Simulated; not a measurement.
## Li interstitial in WS2

Method: DFT PBE, scalar-relativistic, plane waves, PAW. Settings: 420 eV cutoff, 2×2×2 k-mesh, shifted by half a step, Gaussian smearing of 0.01 eV, collinear spin in charge 0 alone.

Host crystal, relaxed:

```
W S
1.0
     1.59387    0.92022    7.47445
    -1.59387    0.92022    7.47445
     0.00000   -1.84045    7.47445
W S
1 2
Direct
  0.00068 0.00068 0.00068
  0.40407 0.40407 0.40407
  0.26395 0.26395 0.26395
```

Supercell of 48 atoms, rows in host cell vectors: 1 1 -3; 1 -3 1; -3 1 1. Atoms relax at the host's cell, keeping the symmetry that the supercell leaves at the site. The cell is small, so energies carry finite-size errors of tenths of an eV. The host's Kohn–Sham gap is 1.64 eV. Atoms are taken from and returned to the elements' standard states. Charged cells are corrected for image charges with the computed static dielectric tensor (mean 8.8) and aligned with the host's potential at far atoms (alignment terms reach 0.05 eV). No band-filling term is added, and the Fermi level counts from the host's valence band top.

Spin-orbit coupling is left out, which matters for the bands and energies of heavy elements.

Defect: Li interstitial set at (0.812, 0.844, 0.844) of the host cell. Before relaxation its nearest neighbours are 2 S at 2.81 Å, 1 S at 2.82 Å, 3 S at 2.87 Å.

| charge | E_f at the valence band top (eV) | over the neutral state (eV) | moment (μB) | largest move (Å) | atoms near the site |
| --- | --- | --- | --- | --- | --- |
| +1 | -1.61 | -1.55 | 0.00 | 0.25 | 3 S at 2.67 Å, 3 S at 3.01 Å, 1 W at 3.49 Å |
| 0 | -0.07 | 0.00 | 0.50 | 0.23 | 3 S at 2.67 Å, 3 S at 2.97 Å, 1 W at 3.51 Å |

Among the charges computed the stable one is +1 at the valence band top, changing to 0 at 1.55 eV. In charge 0 the cell has partly filled bands: a level of the defect may be part filled, the carrier may sit in the host's bands, or levels may cross between the k points, so transitions that involve it are doubtful. Other sites of the defect weren't tried. Fractional moments come from partly filled bands of the small cell.

Time and hardware: 5 of the runs behind this took 3.3 to 85 s of wall time each (median 14 s), on 1 to 10 threads of various Intel Xeon processors (where recorded). For example: PBE single point (48 atoms), 14 s on 4 threads; PBE relaxation (49 atoms), 85 s on 4 threads. Launch command of the longest: `dft run input.yaml --threads 4 --pin off --max-ram 6144MiB --backend cpu --events-out ev --progress --plain --runs-dir out`. This isn't a like-for-like benchmark. Some machines were shared with other jobs. The program was a development build.
